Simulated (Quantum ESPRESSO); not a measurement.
Sn2Ir:

```
Ir Sn
1.0
     0.00000    3.16900    3.16900
     3.16900    0.00000    3.16900
     3.16900    3.16900    0.00000
Ir Sn
1 2
Direct
  0.00000 0.00000 0.00000
  0.75000 0.75000 0.75000
  0.25000 0.25000 0.25000
```

- Program: Quantum ESPRESSO 7.5
- Task: single point
- Functional: PBEsol
- Potentials or basis: GBRV 1.5 PBEsol
- Cutoff: 925 eV
- Density cutoff: 7401 eV
- k mesh: 7 × 7 × 7
- Occupations: fermi-dirac, width 0.05 eV
- Spin: no spin polarisation

On this cell: pressure 0.0 GPa; largest force zero by symmetry; band gap on the k mesh none (metal or under the smearing width).

The same run follows on a disturbed copy (atoms moved at random, drawn with an rms of 0.05 Å):

```
Ir Sn
1.0
     0.00000    3.16900    3.16900
     3.16900    0.00000    3.16900
     3.16900    3.16900    0.00000
Ir Sn
1 2
Direct
  0.98567 0.01274 0.99549
  0.75928 0.74769 0.73620
  0.24717 0.25754 0.24594
```

**Question.** What changes?

**Answer.** The energy (extrapolated to zero smearing) moves by +9.8 meV/atom; pressure 0.3 GPa; largest force 0.555 eV/Å; band gap on the k mesh none (metal or under the smearing width).

Forces in eV/Å, atoms in the order of the input:
```
Ir  -0.385  0.327  0.152
Sn   0.518 -0.184 -0.079
Sn  -0.133 -0.143 -0.073
```

Stress tensor (GPa, compression positive):
```
 0.39 -0.09  0.01
-0.09  0.21 -0.95
 0.01 -0.95  0.25
```

Of two timed runs behind this (PBEsol single point; inputs of 3 atoms), the shorter needed 60 s of wall time and the longer 3.4 min, on 2 MPI ranks of AMD EPYC 7R43 (Zen 3). Launch command of the longer: `OMP_NUM_THREADS=1 mpirun -n 2 pw.x -nk 2 -in pw.in > pw.out`. The hosts were shared with other jobs, which can slow a run.
